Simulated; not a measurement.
# From the elastic tensor of MnPt at 2 GPa (stress–strain coefficients) to moduli and sound speeds

Method: DFT LDA, scalar-relativistic, plane waves, PAW. Settings: 420 eV plane-wave cutoff, Γ-centred 16×16×12 mesh, Gaussian smearing of 0.20 eV. Collinear spin, site moments 1.9, 0.1 μB.

Symmetry: P4/mmm, No. 123, tetragonal system. The conventional cell has a = 2.631 Å, b = 2.631 Å, c = 3.674 Å, α = 90.00°, β = 90.00°, γ = 90.00°. Around Mn (site symmetry 4/mmm) lie 8 Pt at 2.61 Å and 4 Mn at 2.63 Å. Around Pt (site symmetry 4/mmm) lie 8 Mn at 2.61 Å and 4 Pt at 2.63 Å.

In a metal, frequencies and elastic constants depend on the k mesh and the smearing, soft modes and shear constants most. Spin–orbit coupling is left out, which matters for heavy elements.

Relaxed-ion constants (GPa, on the Cartesian axes of the calculation):
C11 = 510.5, C12 = 72.7, C13 = 173.0, C22 = 510.5, C23 = 173.0, C33 = 437.6, C44 = 173.3, C55 = 173.3, C66 = 99.9 GPa; the others vanish.

Density 16.326 g/cm³; 2 atoms in 25.43 Å³.

The values that follow are for a polycrystal of randomly turned grains, by Hill's mean where one number stands.

| Quantity | Value |
| --- | --- |
| Bulk modulus, Voigt / Reuss / Hill | 255.1 / 254.9 / 255.0 GPa |
| Shear modulus, Voigt / Reuss / Hill | 158.6 / 147.3 / 152.9 GPa |
| Young's modulus | 382 GPa |
| Poisson ratio | 0.250 |
| Pugh ratio B/G | 1.67 |
| Universal anisotropy index | 0.39 |
| Longitudinal and transverse sound speeds | 5302 and 3061 m/s |
| Debye temperature from the mean sound speed | 433 K |

Cost: 1 run of about 5.6 core-minutes, on Intel Xeon 6975P-C (Granite Rapids) (shared hosts).

The polycrystalline averages hide a strong shear anisotropy within the basal plane. C66, at 99.9 GPa, is far softer than the shear given by half the difference of C11 and C12. The cell axes lie along the close-packed Mn–Mn and Pt–Pt rows, so C66 corresponds to the tetragonal shear of the parent fcc lattice, typically the soft one in close-packed metals. The same orientation explains why C11 exceeds C33: stretching along a acts directly on nearest-neighbour contacts. Along the in-plane fcc cube axes the order reverses, and c is the stiffer direction.

The magnetic state doesn't match the known ground state. MnPt is an antiferromagnet with a large Mn moment and a clearly wider basal plane, whereas this two-atom cell forces all Mn moments to be parallel. The small moment of 1.9 μB probably removes much of the magnetovolume expansion, and LDA overbinding adds to the contraction. The moduli and Debye temperature therefore describe a compressed, low-moment ferromagnetic state and are probably too high for the real antiferromagnet.
